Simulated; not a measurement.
**ZrS₂ (P-3m1): gap against strain (epitaxial in the xy plane)**

A 3-atom cell of ZrS₂ (P-3m1) from a materials database, relaxed with r2SCAN+rVV10 in a plane-wave code, then strained (epitaxial in the xy plane; changes of length per length, axes as in the cell below) with the atoms relaxed again within the symmetry that is left. It is trigonal, P-3m1 (No. 164); conventional cell a = 3.674 Å, c = 5.857 Å, 22.83 Å³ an atom. Zr is surrounded by 6 S at 2.57 Å; S is surrounded by 3 Zr at 2.57 Å. (Simulation; spin polarisation is off.)

```xyz
3
Lattice="3.6744 0.0000 0.0000 -1.8372 3.1821 0.0000 0.0000 0.0000 5.8571" Properties=species:S:1:pos:R:3 pbc="T T T"
Zr    0.0000    0.0000    0.0000
S     1.8372    1.0607    4.4149
S     0.0000    2.1214    1.4422
```

Gaps are the least over each mesh (PBE 12×12×4, r2SCAN 12×12×4, HSE06 6×6×4 when unstrained) and the special points, which keep their unstrained names.

```csv
strain (%),free normal strain (%),"gap, PBE (eV)","gap, r2SCAN (eV)","gap, HSE06 (eV)","edges, HSE06"
-5.11,+2.18,0.299,0.597,1.010,Γ → L
0.0,0.00,0.877,1.181,1.666,"(-0.089, 0.042, 0) → L"
+0.4,-0.20,0.895,1.198,1.687,Γ–K (0.12) → L
+1.55,-0.78,0.946,1.249,1.747,Γ–K (0.11) → L
```

Question: Estimate the row for a strain of +2.51 %.

Answer:
```csv
strain (%),free normal strain (%),"gap, PBE (eV)","gap, r2SCAN (eV)","gap, HSE06 (eV)","edges, HSE06"
+2.51,-1.25,0.987,1.289,1.794,Γ–K (0.08) → L
```

Between zero and the nearest strains the slope of the HSE06 gap against strain is +0.128 eV per percent for negative and +0.052 for positive strain.

Where an edge lies off the special points, it is a point of the mesh or the k point where a search put PBE's edge or least direct gap, reused for the other functionals, whose own edges may lie a little apart.

Coordinates of k points refer to the reciprocal vectors of the primitive cell of the runs.

The meshes of the hybrids are coarse, so their gaps aren't converged to the digits shown.

Wall times with 3 atoms in the input: PBE single point (5 runs), 1.2 to 1.8 s each; r2SCAN single point (5 runs), 2.7 to 3.7 s each; HSE06 single point (5 runs), 40 to 64 s each. They ran on 4 threads of various Arm Neoverse and Intel Xeon processors. Launch command: `dft run input.yaml --threads 4 --pin off --max-ram 5529MiB --backend cpu --events-out ev --progress --plain --runs-dir out`. This isn't a like-for-like benchmark. The hosts were shared, so the times are rough. The program was a development build.
